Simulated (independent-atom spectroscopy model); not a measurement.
H₂WO₄: photoelectron survey

Material: H₂WO₄, density 5.284 g/cm³ (from a DFT-relaxed cell). Simulated without chemical shifts from Dirac-Slater cross sections, dipole angular factors and TPP-2M paths; analyser transmission is flat. The TPP-2M gap parameter is set to 0, which shortens the paths if the solid is an insulator. At this photon energy non-dipole terms are ignored and TPP-2M is extrapolated. Listed are full shells bound by more than 14 eV, with kinetic energy above 150 eV and area above 1 % of the strongest (a doublet is listed only if both partners pass the cuts on binding and kinetic energy, and then whole if its stronger partner passes 1 %); Auger lines and the 2s levels of N, O and F are left out, and shallow levels are bands in real solids.

Conditions: photon energy 5414.7 eV, 60° between source and analyser.

```tsv
binding energy (eV)	assignment	relative intensity
31.4	W 4f7/2	2.9
33.6	W 4f5/2	2.3
36.8	W 5p3/2	4.4
45.3	W 5p1/2	2.5
75.6	W 5s	2.6
243.5	W 4d5/2	23.8
255.9	W 4d3/2	17.7
423.6	W 4p3/2	28.2
490.4	W 4p1/2	15.2
532.0	O 1s	15.9
594.1	W 4s	12.8
1809.0	W 3d5/2	100.0
1872.0	W 3d3/2	72.9
2281.0	W 3p3/2	84.8
2575.0	W 3p1/2	40.4
2820.0	W 3s	27.6
```

**Question.** How do the shares of the listed intensity compare with the atomic fractions?

**Answer.** W: 96.5 % of the intensity, 14.3 % of the atoms; O: 3.5 % of the intensity, 57.1 % of the atoms. Subshell cross sections and mean free paths differ from peak to peak. No peak is listed for H (not excited, outside the range or under the cut).
